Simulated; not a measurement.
Task: a charge-density difference against the sublattices of SrMg2Sb2, space group P-3m1, with the DFT code, driven from Python. Give the script and its output. Settings (first run): LDA, PAW, cutoff 460 eV, 6×6×4 k-points, Gaussian smearing of 0.05 eV.

```
CELL_PARAMETERS angstrom
4.70000 0.00000 0.00000
-2.35000 4.07032 0.00000
0.00000 0.00000 7.83000
ATOMIC_POSITIONS crystal
Sr 0.00000 0.00000 0.00000
Mg 0.33333 0.66667 0.62860
Mg 0.66667 0.33333 0.37140
Sb 0.33333 0.66667 0.25710
Sb 0.66667 0.33333 0.74290
```

The script, `srmg2sb2.py`:
```python
# -*- coding: utf-8 -*-
import logging
import sys
import warnings

import dft as az
import numpy as np

logging.basicConfig(stream=sys.stdout, format="%(name)s: %(message)s")
log = logging.getLogger("run")
log.setLevel(logging.INFO)

VECTORS = np.array([
    [4.7, 0.0, 0.0],
    [-2.35, 4.070319, 0.0],
    [0.0, 0.0, 7.83],
])
SITES = [
    ("Sr", (0.0, 0.0, 0.0)),
    ("Mg", (1 / 3, 2 / 3, 0.6286)),
    ("Mg", (2 / 3, 1 / 3, 0.3714)),
    ("Sb", (1 / 3, 2 / 3, 0.2571)),
    ("Sb", (2 / 3, 1 / 3, 0.7429)),
]


def crystal_on(cell):
    crystal = az.Crystal(lattice=az.Lattice.of(cell))
    for symbol, position in SITES:
        crystal = crystal.atom(symbol, position)
    return crystal

warnings.simplefilter("ignore", az.DeckWarning)

def solve(crystal):
    return (
        crystal.calculation()
        .functional(az.Functional.LDA)
        .occupations("gaussian", width=0.05)
        .basis(460, grid_basis="typed")
        .kpoints(6, 6, 4)
        .density()
        .run(threads=1)
    )


whole = solve(crystal_on(VECTORS))
difference = whole.density().channels[0].density_e_per_ang3.copy()
binding = whole.report["free_energy_ev"]
for element in ["Sr", "Mg", "Sb"]:
    part = az.Crystal(lattice=az.Lattice.of(VECTORS))
    for symbol, position in SITES:
        if symbol == element:
            part = part.atom(symbol, position)
    alone = solve(part)
    difference -= alone.density().channels[0].density_e_per_ang3
    binding -= alone.report["free_energy_ev"]
    log.info(f"{element} sublattice: {alone.report['n_electrons']:g} electrons, {alone.report['n_iterations']} iterations")

voxel = abs(np.linalg.det(VECTORS)) / difference.size
log.info(f"energy of the crystal less its unpolarised sublattices: {binding / len(SITES):.4f} eV/atom")
log.info(f"net charge of the difference {difference.sum() * voxel:.5f} e, charge rearranged {0.5 * np.abs(difference).sum() * voxel:.3f} e")
log.info(f"extremes {difference.min():.4f} and {difference.max():.4f} e/A^3")
for (symbol, position) in SITES:
    index = tuple(int(round(p * n)) % n for p, n in zip(position, difference.shape))
    log.info(f"  change of the pseudo-density at the grid point nearest {symbol}: {difference[index]:+.4f} e/A^3")
profile = difference.mean(axis=(0, 1))
print("planar mean along the third vector:", np.round(profile[:: max(len(profile) // 12, 1)], 4))
```

Running `python srmg2sb2.py` prints:
```text
run: Sr sublattice: 10 electrons, 6 iterations
run: Mg sublattice: 20 electrons, 6 iterations
run: Sb sublattice: 30 electrons, 7 iterations
run: energy of the crystal less its unpolarised sublattices: -2.6202 eV/atom
run: net charge of the difference -0.00000 e, charge rearranged 1.348 e
run: extremes -0.0598 and 0.1057 e/A^3
run:   change of the pseudo-density at the grid point nearest Sr: -0.0598 e/A^3
run:   change of the pseudo-density at the grid point nearest Mg: -0.0312 e/A^3
run:   change of the pseudo-density at the grid point nearest Mg: -0.0312 e/A^3
run:   change of the pseudo-density at the grid point nearest Sb: +0.0935 e/A^3
run:   change of the pseudo-density at the grid point nearest Sb: +0.0935 e/A^3
planar mean along the third vector: [-0.018  -0.0037  0.0095  0.0108  0.0052 -0.0052 -0.0159 -0.0052  0.0052
  0.0108  0.0095 -0.0037]
```

Caveats:
- Densities and potentials on the grid are those of the valence electrons, and inside the cores they hang on the potentials used.
- The starting cell is as deposited in a crystallographic database; the results hold for this polymorph, which needn't be the stable one.
- Charge moved counts every rearrangement, bonding and polarisation too, and is no transfer between atoms; the bare sublattices are artificial references. Values near the nuclei depend on the potentials.
- Wall time of the script: 18 s on 1 thread of Intel(R) Xeon(R) Platinum 8259CL CPU @ 2.50GHz (Skylake/Cascade Lake), on a shared host, peak memory 0.51 GiB.
